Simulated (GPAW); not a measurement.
# C (Fd-3m) in GPAW: settings compared

Aim: see how the results for C move with the level of theory and the settings. Levels: AM05, r4SCAN, SCAN. Tasks: equation of state, band structure.

Program: GPAW 26.7.0. These are calculated values, not measurements. Logs are shortened: lines on timing, memory, paths and dates and some standing lists are left out, and cuts for length are marked. The log counts tension as positive stress, the text compression.

**The experiment to reproduce.**

“Equation of state of cubic boron nitride at high pressures and temperatures”, 2007, arxiv:cond-mat/0702656 quotes, for a bulk crystal of C: bulk modulus 444.8 ± 0.8 GPa.

How close the calculation comes is told below.

### 1 The structure

The structure is cubic, space group Fd-3m (No. 227). Conventional cell: a = 3.567 Å, b = 3.567 Å, c = 3.567 Å, α = 90.00°, β = 90.00°, γ = 90.00°. C (site symmetry -43m) is surrounded by 4 C at 1.54 Å.

This isn't the form of C at room conditions, which is graphite.

### 2 Equation of state, AM05

Contents of run.py:

```python
from ase.eos import EquationOfState
from ase.io import Trajectory, read
from ase.units import GPa
from gpaw import GPAW, PW, setup_paths

setup_paths.insert(0, '.')

atoms = read('C.xyz')

traj = Trajectory('eos.traj', 'w')
volumes, energies = [], []
for x in [0.94, 0.96, 0.98, 1.0, 1.02, 1.04, 1.06]:
    a = atoms.copy()
    a.set_cell(atoms.cell * x**(1 / 3), scale_atoms=True)
    calc = GPAW(mode=PW(800),
                xc='AM05',
                kpts={'size': (10, 10, 10), 'gamma': True},
                occupations={'name': 'fermi-dirac', 'width': 0.05},
                nbands=11,
                convergence={'density': 1e-05, 'energy': 1e-05},
                maxiter=150,
                txt=f'eos-{x:.2f}.txt')
    a.calc = calc
    energies.append(a.get_potential_energy(force_consistent=True))
    volumes.append(a.get_volume())
    p = -a.get_stress()[:3].mean() / GPa
    calc.write(f'eos-{x:.2f}.gpw')
    traj.write(a)
    print(f'{x:.2f} {volumes[-1]:10.4f} A^3 {energies[-1]:14.6f} eV {p:9.3f} GPa', flush=True)

v0, e0, B = EquationOfState(volumes, energies, eos='birchmurnaghan').fit()
print(f'V0 = {v0:.4f} A^3, E0 = {e0:.6f} eV, B0 = {B / GPa:.2f} GPa')
```

Contents of C.xyz:

```xyz
2
Lattice="0.0000000000 1.7833700000 1.7833700000 1.7833700000 0.0000000000 1.7833700000 1.7833700000 1.7833700000 0.0000000000" Properties=species:S:1:pos:R:3 pbc="T T T"
C      2.6750550000      2.6750550000      2.6750550000
C      1.7833700000      1.7833700000      1.7833700000
```

Potentials or basis: PAW data sets generated in the run's folder for this functional, pw.

On the command line:

```console
$ gpaw-setup -f AM05 C
$ OMP_NUM_THREADS=1 python run.py
```

The program printed:

```text
__  _  _
 | _ |_)|_||  |
 |__||  | ||/\| - 26.7.0

Input parameters:
  mode=PW(ecut=800.0),
  convergence={'density': 1e-05, 'energy': 1e-05},
  kpts=MonkhorstPack(size=(10, 10, 10), gamma=True),
  maxiter=150,
  nbands=11,
  occupations=Occupations(name='fermi-dirac', width=0.05),
  xc=XC(name='AM05')

Diagonalizing LCAO Hamiltonian
Converting LCAO to pw mode

          C
       C

Atoms  # Å, Bohr magnetons
|   | symbol |        x |        y |        z |    initial magnetic moments |
|---|--------|----------|----------|----------|-----------------------------|
| 0 |      C | 2.620447 | 2.620447 | 2.620447 | ( 0.0000,  0.0000,  0.0000) |
| 1 |      C | 1.746964 | 1.746964 | 1.746964 | ( 0.0000,  0.0000,  0.0000) |

Unit cell  # Å
| periodic |        x |        y |        z |  lengths |    angles |
|----------|----------|----------|----------|----------|-----------|
|      yes | 0.000000 | 1.746964 | 1.746964 | 2.470581 | 60.000000 |
|      yes | 1.746964 | 0.000000 | 1.746964 | 2.470581 | 60.000000 |
|      yes | 1.746964 | 1.746964 | 0.000000 | 2.470581 | 60.000000 |

Number of symmetries: 24
Symmetry operations  # r_c * U_cc + t_c -> r_c
|    | kind |            matrix            |
|----|------|------------------------------|
|  0 |  E   |  1, 0, 0,  0, 1, 0,  0, 0, 1 |
|  1 |  σ   |  1, 0, 0,  0, 0, 1,  0, 1, 0 |
|  2 |  σ   |  1, 0,-1,  0, 1,-1,  0, 0,-1 |
|  3 |  C3  |  1, 0,-1,  0, 0,-1,  0, 1,-1 |
|  4 |  C3  |  1,-1, 0,  0,-1, 1,  0,-1, 0 |
|  5 |  σ   |  1,-1, 0,  0,-1, 0,  0,-1, 1 |
|  6 |  σ   |  0, 1, 0,  1, 0, 0,  0, 0, 1 |
|  7 |  C3  |  0, 1, 0,  0, 0, 1,  1, 0, 0 |
|  8 |  C2  |  0, 1,-1,  1, 0,-1,  0, 0,-1 |
|  9 |  S4  |  0, 1,-1,  0, 0,-1,  1, 0,-1 |
| 10 |  C3  |  0, 0, 1,  1, 0, 0,  0, 1, 0 |
| 11 |  σ   |  0, 0, 1,  0, 1, 0,  1, 0, 0 |
| 12 |  S4  |  0, 0,-1,  1, 0,-1,  0, 1,-1 |
| 13 |  C3  |  0, 0,-1,  0, 1,-1,  1, 0,-1 |
| 14 |  S4  |  0,-1, 1,  1,-1, 0,  0,-1, 0 |
| 15 |  C2  |  0,-1, 1,  0,-1, 0,  1,-1, 0 |
| 16 |  C3  |  0,-1, 0,  1,-1, 0,  0,-1, 1 |
| 17 |  S4  |  0,-1, 0,  0,-1, 1,  1,-1, 0 |
| 18 |  S4  | -1, 1, 0, -1, 0, 1, -1, 0, 0 |
| 19 |  C3  | -1, 1, 0, -1, 0, 0, -1, 0, 1 |
| 20 |  C3  | -1, 0, 1, -1, 1, 0, -1, 0, 0 |
| 21 |  S4  | -1, 0, 1, -1, 0, 0, -1, 1, 0 |
| 22 |  σ   | -1, 0, 0, -1, 1, 0, -1, 0, 1 |
| 23 |  C2  | -1, 0, 0, -1, 0, 1, -1, 1, 0 |

BZ-sampling:
  Number of BZ points: 1000
  Number of IBZ points: 47

  Monkhorst-Pack size: [10, 10, 10]
  Monkhorst-Pack shift: [0.05, 0.05, 0.05]

K-points  # in reciprocal-cell coordinates
|     |                                coordinates |     weight |
|-----|--------------------------------------------|------------|
|   0 | (  0.00000000,   0.00000000,   0.00000000) | 0.00100000 |
|   1 | (  0.10000000,   0.10000000,   0.00000000) | 0.00600000 |
|   2 | (  0.10000000,   0.10000000,   0.10000000) | 0.00800000 |
|   3 | (  0.20000000,   0.10000000,   0.10000000) | 0.01200000 |
|   4 | (  0.20000000,   0.20000000,   0.00000000) | 0.00600000 |
|   5 | (  0.20000000,   0.20000000,   0.10000000) | 0.02400000 |
|   6 | (  0.20000000,   0.20000000,   0.20000000) | 0.00800000 |
|   7 | (  0.30000000,   0.20000000,   0.10000000) | 0.02400000 |
|   8 | (  0.30000000,   0.20000000,   0.20000000) | 0.02400000 |
|   9 | (  0.30000000,   0.30000000,   0.00000000) | 0.00600000 |
| ... |                                            |            |
|  46 | (  0.50000000,   0.50000000,   0.50000000) | 0.00400000 |

Plane wave coefficients: 568
Cutoff: 800.0 eV

Spin-components: 1 (collinear spins)
Bands:           11
Projectors:      10
Spin-degeneracy: 2
Datatype:        complex128

Parallelization:
  kpt:    1
  domain: 1
  band:   1

Density:
  Valence electrons: 8.0
  Components: 1
  Grid points: [18 18 18]
  Charge: 0.0  # |e|

Potential:
  Grid points: [18 18 18]

species:
  C:
    name:    Carbon
    Z:       6.0
    valence: 4
    core:    2
    charge:  0.0  # [|e|]
    compensation charges:
      type: gauss
      rc: 0.20  # [Å]
      lmax: 2
    cutoffs:
      filter: 1.14  # [Å]
      core: 1.14  # [Å]
    projectors
    | kind |    occ | energy [eV] | rcut [Å] |
    |------|--------|-------------|----------|
    |   2s |  2.000 |     -13.603 |    0.635 |
    |   2p |  2.000 |      -5.213 |    0.635 |
    |    s |        |      13.608 |    0.635 |
    |    p |        |      21.998 |    0.635 |
    |    d |        |       0.000 |    0.635 |

    Using partial waves for C as LCAO basis

Reference energy: -2041.144030  # eV

eigensolver:
  PPCG
  Converge bands: occupied
  niter=2

density mixing:
  MSR1-Mixer
  Pratt-step length: 0.05
  Maximum mixing coefficient: 0.75
  Old densities: 10
  SVD Regularization: 0.005
  Good broyden scale: 1.0
  Trust region scale: 1.0
  Backstep threshold: 4.0
  History deletion threshold: 6.0
  Fourier metric: weight=20.0, sigma=0.015

occupation numbers:
  Fermi-Dirac:
    width: 0.0500  # eV

poisson solver:
  ecut: 6400.0  # eV

xc functional:
  name: AM05 with 2 nearest neighbor stencil

convergence criteria:
- Maximum integral of absolute [dens]ity change: 1e-05 electrons / valence electron
- Maximum [total energy] change in last 3 cyles: 1e-05 eV / valence electron
- Maximum integral of absolute [eigenst]ate change: 4e-08 eV^2 / valence electron
maximum number of iterations: 150

SCF iterations
|iter     | |      energy | eigst |  dens |
|---------|-|-------------|-------|-------|
|iter:   1| |  -19.525880 | +0.16 |       |
|iter:   2| |  -19.439110 | -2.77 | -0.79 |
|iter:   3| |  -18.902186 | -1.48 | -0.81 |
|iter:   4| |  -18.894522 | -2.62 | -1.48 |
|iter:   5| |  -18.895110 | -4.37 | -2.24 |
|iter:   6| |  -18.895115 | -6.14 | -3.30 |
|iter:   7| |  -18.895116c| -7.62c| -3.98 |
|iter:   8| |  -18.895116c| -8.40c| -5.25c|

Converged in 8 steps
Energy contributions relative to reference atoms: (reference = -2041.144030)

Energy contributions:
  Kinetic:          23.335637
  Coulomb:         -20.827070
  Zero:              0.043476
  External:          0.000000
  Xc:              -21.447158
  Entropy:           0.000000
  Spinorbit:         0.000000
  ----------------------------
  Free energy:     -18.895116
  Extrapolated:    -18.895116

dipole moment: (2.138112, 2.138112, 2.138112)  # |e|*Ang

Fermi level: 14.985
Eigenvalues  # (at kpt = [0.000, 0.000, 0.000])
| band index |      eig [eV] | occ [0-2] |
|------------|---------------|-----------|
|          0 |        -9.232 |     2.000 |
|          1 |        13.125 |     2.000 |
|          2 |        13.125 |     2.000 |
|          3 |        13.125 |     2.000 |
|          4 |        18.814 |     0.000 |
|          5 |        18.814 |     0.000 |
|          6 |        18.814 |     0.000 |
|          7 |        28.004 |     0.000 |
|          8 |        32.999 |     0.000 |
|          9 |        40.312 |     0.000 |
|         10 |        40.969 |     0.000 |

Gap: 4.181 eV
Transition (v -> c):
  (s=0, k=0, n=3, [0.00, 0.00, 0.00]) -> (s=0, k=24, n=4, [0.40, 0.40, 0.00])
Direct/indirect transitions are different
Direct gap: 5.689 eV
Transition at: (s=0, k=0, n=3, [0.00, 0.00, 0.00])

Stress tensor  # eV/Ang^3
|         x |         y |         z |
|-----------|-----------|-----------|
| -0.145189 | -0.000000 | -0.000000 |
| -0.000000 | -0.145189 | -0.000000 |
| -0.000000 | -0.000000 | -0.145189 |

# Writing to eos-0.94.gpw (mode='')
```

Wall time 31 s (1 thread of Intel Xeon 6975P-C (Granite Rapids), shared host); peak memory 0.17 GiB.

Results:

```yaml
Equilibrium_volume: 5.60 Å³/atom
Bulk_modulus: 452 GPa
Pressure_derivative_of_the_bulk_modulus: 3.7
```

Energy against volume, from the lowest point:
```tsv
volume (Å³/atom)	energy (meV/atom)
5.332	18.93
5.445	5.75
5.558	0.00
5.672	0.93
5.785	7.95
5.899	20.57
6.012	38.19
```

### 3 Equation of state, r4SCAN

run.py: that of step 2 with these lines changed.

```diff
@@ -1,9 +1,14 @@
+from ase import Atoms
 from ase.eos import EquationOfState
-from ase.io import Trajectory, read
+from ase.io import Trajectory
 from ase.units import GPa
-from gpaw import GPAW, PW, setup_paths
+from gpaw import GPAW, PW
 
-setup_paths.insert(0, '.')
-
-atoms = read('C.xyz')
+atoms = Atoms(['C', 'C'],
+              cell=[[0.0, 1.78337, 1.78337],
+                    [1.78337, 0.0, 1.78337],
+                    [1.78337, 1.78337, 0.0]],
+              scaled_positions=[[0.75, 0.75, 0.75],
+                                [0.5, 0.5, 0.5]],
+              pbc=True)
 
@@ -15,3 +20,3 @@
     calc = GPAW(mode=PW(800),
-                xc='AM05',
+                xc='MGGA_X_R4SCAN+MGGA_C_R2SCAN',
                 kpts={'size': (10, 10, 10), 'gamma': True},
```

Potentials or basis: GPAW PAW data sets (gpaw-data 1.2.1), pw.

On the command line:

```console
$ OMP_NUM_THREADS=1 python run.py
```

Run time: 1.8 min. Hardware: 1 thread of Intel Xeon 6975P-C (Granite Rapids), shared host; peak memory 0.28 GiB.

It converged, with:

```
Equilibrium volume : 5.64 Å³/atom (rough: see the caveat)
Bulk modulus       : 451 GPa (rough)
```

Energy against volume, from the lowest point:
```tsv
volume (Å³/atom)	energy (meV/atom)
5.332	25.38
5.445	9.57
5.558	1.39
5.672	0.00
5.785	4.94
5.899	15.55
6.012	31.23
```

Caveat: the PAW data sets were made with another functional, which shifts forces and pressure a little.

### 4 Band structure, SCAN

Contents of run.py:

```python
import spglib
from ase import Atoms
from ase.dft.bandgap import bandgap
from ase.io import read, write
from ase.units import GPa
from gpaw import GPAW, PW

atoms = read('C.cif')
cell, positions, numbers = spglib.find_primitive(
    (atoms.cell[:], atoms.get_scaled_positions(), atoms.numbers), symprec=1e-4)
atoms = Atoms(numbers, cell=cell, scaled_positions=positions, pbc=True)

calc = GPAW(mode=PW(800),
            xc='MGGA_X_SCAN+MGGA_C_SCAN',
            kpts={'size': (10, 10, 10), 'gamma': True},
            occupations={'name': 'fermi-dirac', 'width': 0.05},
            nbands=11,
            convergence={'density': 1e-05, 'energy': 1e-05},
            maxiter=150,
            txt='gpaw.txt')
atoms.calc = calc
energy = atoms.get_potential_energy()
forces = atoms.get_forces()
stress = atoms.get_stress()
calc.write('gs.gpw')
write('result.traj', atoms)
print(f'Energy: {energy:.6f} eV')
print('Forces (eV/A):')
print(forces.round(4))
print('Stress (GPa):', (stress / GPa).round(3))
print('Fermi level:', round(calc.get_fermi_level(), 4), 'eV')
print(f'Gap: {bandgap(calc)[0]:.4f} eV, direct: {bandgap(calc, direct=True)[0]:.4f} eV')

path = atoms.cell.bandpath('GXWKGLUWLK,UX', npoints=100, eps=1e-4)
bs_calc = calc.fixed_density(kpts=path, symmetry='off', nbands=18,
                             convergence={'bands': 'CBM+6.0', 'eigenstates': 1e-6}, txt='bands.txt')
bs = bs_calc.band_structure()
bs.write('bs.json')
print(f'Gap on the path: {bandgap(bs_calc)[0]:.4f} eV')
```

Contents of C.cif:

```cif
data_C
_cell_length_a 3.56674000
_cell_length_b 3.56674000
_cell_length_c 3.56674000
_cell_angle_alpha 90.00000000
_cell_angle_beta 90.00000000
_cell_angle_gamma 90.00000000
_space_group_name_H-M_alt 'Fd-3m'
_space_group_name_Hall 'F 4d 2 3 -1d'
_space_group_IT_number 227
loop_
_space_group_symop_operation_xyz
'x,y,z'
'-y+1/4,x+1/4,z+1/4'
'-x,-y+1/2,z+1/2'
'y+3/4,-x+1/4,z+3/4'
'x,-y,-z'
'-y+1/4,-x+3/4,-z+3/4'
'-x,y+1/2,-z+1/2'
'y+3/4,x+3/4,-z+1/4'
'z,x,y'
'z+1/4,-y+1/4,x+1/4'
'z+1/2,-x,-y+1/2'
'z+3/4,y+3/4,-x+1/4'
'-z,x,-y'
'-z+3/4,-y+1/4,-x+3/4'
'-z+1/2,-x,y+1/2'
'-z+1/4,y+3/4,x+3/4'
'y,z,x'
'x+1/4,z+1/4,-y+1/4'
'-y+1/2,z+1/2,-x'
'-x+1/4,z+3/4,y+3/4'
'-y,-z,x'
'-x+3/4,-z+3/4,-y+1/4'
'y+1/2,-z+1/2,-x'
'x+3/4,-z+1/4,y+3/4'
'-x+1/4,-y+1/4,-z+1/4'
'y,-x,-z'
'x+1/4,y+3/4,-z+3/4'
'-y+1/2,x,-z+1/2'
'-x+1/4,y+1/4,z+1/4'
'y,x+1/2,z+1/2'
'x+1/4,-y+3/4,z+3/4'
'-y+1/2,-x+1/2,z'
'-z+1/4,-x+1/4,-y+1/4'
'-z,y,-x'
'-z+3/4,x+1/4,y+3/4'
'-z+1/2,-y+1/2,x'
'z+1/4,-x+1/4,y+1/4'
'z+1/2,y,x+1/2'
'z+3/4,x+1/4,-y+3/4'
'z,-y+1/2,-x+1/2'
'-y+1/4,-z+1/4,-x+1/4'
[... 89 lines left out ...]
'-z+1/4,x+1/4,y+1/4'
'-z,-y+1/2,x+1/2'
'z+3/4,-x+1/4,y+3/4'
'z,y,x'
'z+1/4,x+1/4,-y+1/4'
'z+1/2,-y+1/2,-x'
'-y+3/4,-z+1/4,-x+3/4'
'-x+1/2,-z,y+1/2'
'y+1/4,-z+3/4,x+3/4'
'x+1/2,-z+1/2,-y'
'y+3/4,z+1/4,-x+3/4'
'x,z+1/2,y+1/2'
'-y+1/4,z+3/4,x+3/4'
'-x,z,-y'
'x+1/2,y+1/2,z'
'-y+3/4,x+3/4,z+1/4'
'-x+1/2,-y,z+1/2'
'y+1/4,-x+3/4,z+3/4'
'x+1/2,-y+1/2,-z'
'-y+3/4,-x+1/4,-z+3/4'
'-x+1/2,y,-z+1/2'
'y+1/4,x+1/4,-z+1/4'
'z+1/2,x+1/2,y'
'z+3/4,-y+3/4,x+1/4'
'z,-x+1/2,-y+1/2'
'z+1/4,y+1/4,-x+1/4'
'-z+1/2,x+1/2,-y'
'-z+1/4,-y+3/4,-x+3/4'
'-z,-x+1/2,y+1/2'
'-z+3/4,y+1/4,x+3/4'
'y+1/2,z+1/2,x'
'x+3/4,z+3/4,-y+1/4'
'-y,z,-x'
'-x+3/4,z+1/4,y+3/4'
'-y+1/2,-z+1/2,x'
'-x+1/4,-z+1/4,-y+1/4'
'y,-z,-x'
'x+1/4,-z+3/4,y+3/4'
'-x+3/4,-y+3/4,-z+1/4'
'y+1/2,-x+1/2,-z'
'x+3/4,y+1/4,-z+3/4'
'-y,x+1/2,-z+1/2'
'-x+3/4,y+3/4,z+1/4'
'y+1/2,x,z+1/2'
'x+3/4,-y+1/4,z+3/4'
'-y,-x,z'
'-z+3/4,-x+3/4,-y+1/4'
'-z+1/2,y+1/2,-x'
'-z+1/4,x+3/4,y+3/4'
'-z,-y,x'
'z+3/4,-x+3/4,y+1/4'
'z,y+1/2,x+1/2'
'z+1/4,x+3/4,-y+3/4'
'z+1/2,-y,-x+1/2'
'-y+3/4,-z+3/4,-x+1/4'
'-x+1/2,-z+1/2,y'
'y+1/4,-z+1/4,x+1/4'
'x+1/2,-z,-y+1/2'
'y+3/4,z+3/4,-x+1/4'
'x,z,y'
'-y+1/4,z+1/4,x+1/4'
'-x,z+1/2,-y+1/2'
loop_
_atom_site_label
_atom_site_type_symbol
_atom_site_symmetry_multiplicity
_atom_site_Wyckoff_symbol
_atom_site_fract_x
_atom_site_fract_y
_atom_site_fract_z
_atom_site_occupancy
C1 C 8 a 0.2500000000 0.2500000000 0.2500000000 1
```

On the command line:

```console
$ OMP_NUM_THREADS=1 python run.py
```

It took 28 s on 1 thread of Intel Xeon 6975P-C (Granite Rapids), shared host; peak memory 0.19 GiB.

It converged, with:

* Free energy: -20.0328 eV
* Pressure: -6.1 GPa
* Band gap on the k mesh: 4.57 eV, indirect (least direct gap 6.14 eV)
* Band gap along the path: 4.53 eV, indirect (least direct gap 6.14 eV)

Levels at the corners of the path, in eV from the valence-band top:
| point | band 1 | band 2 | band 3 | band 4 | band 5 | band 6 | band 7 |
| --- | --- | --- | --- | --- | --- | --- | --- |
| Γ | -22.42 | 0.00 | 0.00 | 0.00 | 6.14 | 6.14 | 6.14 |
| X | -13.37 | -13.37 | -6.52 | -6.52 | 5.18 | 5.18 | 18.10 |
| W | -12.60 | -12.60 | -8.55 | -8.55 | 11.33 | 11.33 | 13.19 |
| K | -13.66 | -12.29 | -9.57 | -5.55 | 6.14 | 11.47 | 15.45 |
| Γ | -22.42 | 0.00 | 0.00 | 0.00 | 6.14 | 6.14 | 6.14 |
| L | -16.50 | -13.84 | -2.89 | -2.89 | 9.12 | 9.12 | 9.38 |
| U | -13.66 | -12.29 | -9.57 | -5.55 | 6.14 | 11.47 | 15.45 |
| W | -12.60 | -12.60 | -8.55 | -8.55 | 11.33 | 11.33 | 13.19 |
| L | -16.50 | -13.84 | -2.89 | -2.89 | 9.12 | 9.12 | 9.38 |
| K | -13.66 | -12.29 | -9.57 | -5.55 | 6.14 | 11.47 | 15.45 |
| U | -13.66 | -12.29 | -9.57 | -5.55 | 6.14 | 11.47 | 15.45 |
| X | -13.37 | -13.37 | -6.52 | -6.52 | 5.18 | 5.18 | 18.10 |

Caveat: the PAW data sets were made with another functional, which shifts forces and pressure a little.

### 5 Against experiment

Step 2. Against the measured bulk modulus of C, 444.8 GPa (quoted in “Equation of state of cubic boron nitride at high pressures and temperatures”, 2007, arxiv:cond-mat/0702656), the calculated 452 GPa is off by +1.7 %. 3 values of this kind are on record (442 to 444.8 GPa); this one was drawn at random among those near their median, those with a stated uncertainty first. The fit is for a static lattice scaled at fixed shape and fixed fractional positions. The cell as given is a measured one (5.67 Å³/atom); AM05 puts the equilibrium volume -1.3 % from it, thermal expansion not counted.
